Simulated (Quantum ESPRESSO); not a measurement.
ScRu3C:

```
Ru Sc C
1.0
     4.06131    0.00000    0.00000
     0.00000    4.06131    0.00000
     0.00000    0.00000    4.06131
Ru Sc C
3 1 1
Direct
  0.50000 0.50000 0.00000
  0.50000 0.00000 0.50000
  0.00000 0.50000 0.50000
  0.00000 0.00000 0.00000
  0.50000 0.50000 0.50000
```

The cell comes from a database or a generator and needn't be the stable form of this composition.

| Item | Value |
| --- | --- |
| Program | Quantum ESPRESSO 7.5 |
| Task | single point |
| Functional | PBE |
| Potentials or basis | SSSP 1.3 efficiency PBE |
| Cutoff | 816 eV |
| Density cutoff | 5987 eV |
| k mesh | 7 × 7 × 7 |
| Occupations | fermi-dirac, width 0.05 eV |
| Spin | no spin polarisation |

On this cell: pressure 2.3 GPa; largest force zero by symmetry; band gap on the k mesh none (metal or under the smearing width).

The same run follows on a disturbed copy (atoms moved at random, drawn with an rms of 0.05 Å):

```xyz
5
Lattice="4.0613 0.0000 0.0000 0.0000 4.0613 0.0000 0.0000 0.0000 4.0613" Properties=species:S:1:pos:R:3 pbc="T T T"
Ru    2.0309    2.0230    0.0071
Ru    2.0742    0.0445    2.0493
Ru   -0.0213    2.0439    2.0775
Sc   -0.0759    0.0184    0.0081
C     2.0521    2.0704    2.0723
```

**Question.** What changes?

**Answer.** The energy (extrapolated to zero smearing) moves by +13.5 meV/atom; pressure 3.0 GPa; largest force 0.755 eV/Å; band gap on the k mesh none (metal or under the smearing width).

Forces on the atoms (eV/Å):
```
Ru  -0.256  0.229  0.564
Ru  -0.536 -0.372 -0.065
Ru   0.709  0.094 -0.242
Sc   0.619 -0.035  0.142
C   -0.537  0.084 -0.398
```

Stress tensor (GPa, compression positive):
```
 3.26  0.11 -0.12
 0.11  2.84  0.05
-0.12  0.05  3.00
```

Timing: of two timed runs behind this (PBE single point; inputs of 5 atoms), the shorter needed 88 s of wall time and the longer 14 min, on 2 threads of Arm Neoverse V2. Launch command of the longer: `OMP_NUM_THREADS=2 pw.x -in pw.in > pw.out`. The hosts were shared with other jobs, which can slow a run.
